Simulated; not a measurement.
HfOs:

```
CELL_PARAMETERS angstrom
3.23900 0.00000 0.00000
0.00000 3.23900 0.00000
0.00000 0.00000 3.23900
ATOMIC_POSITIONS crystal
Os 0.50000 0.50000 0.50000
Hf 0.00000 0.00000 0.00000
```

Program: an electronic-structure code. Alike in all runs: task projected density of states; potentials or basis built-in PAW; no spin polarisation; cell as given; k mesh 5 × 5 × 5; smearing fermi-dirac 0.05 eV.

Order these runs on this cell by their pressure, lowest first.
A. level PBEsol; cutoff (eV) 420; mesh quality coarse
B. level LDA; cutoff (eV) 420; mesh quality coarse
C. level r2SCAN; cutoff (eV) 500; mesh quality not flagged

B (-8.1 GPa), A (-2.7 GPa), C (1.7 GPa).

Caveats: some runs use coarse meshes; odd divisions of the mesh miss points on the zone boundary, where band edges often lie, so the gap on the mesh can be too wide; the PAW data sets come from PBE, with cores solved anew for the run's functional, which leaves a small shift of forces and pressure; the density of states is complete only up to the lowest level of the last band computed; spin-orbit coupling is left out, which moves the levels of the heavy elements (some runs).

Not every run made on this cell is shown here.

Time and hardware: 3 timed runs behind this (inputs of 2 atoms) needed 1.4 to 2.4 s of wall time each, on 2 threads of Arm Neoverse V1. Launch command: `dft run input.yaml --threads 2 --pin off --max-ram 5632MiB --backend cpu --events-out ev --progress --plain --runs-dir out`. The hosts were shared with other jobs. The program was a development build.
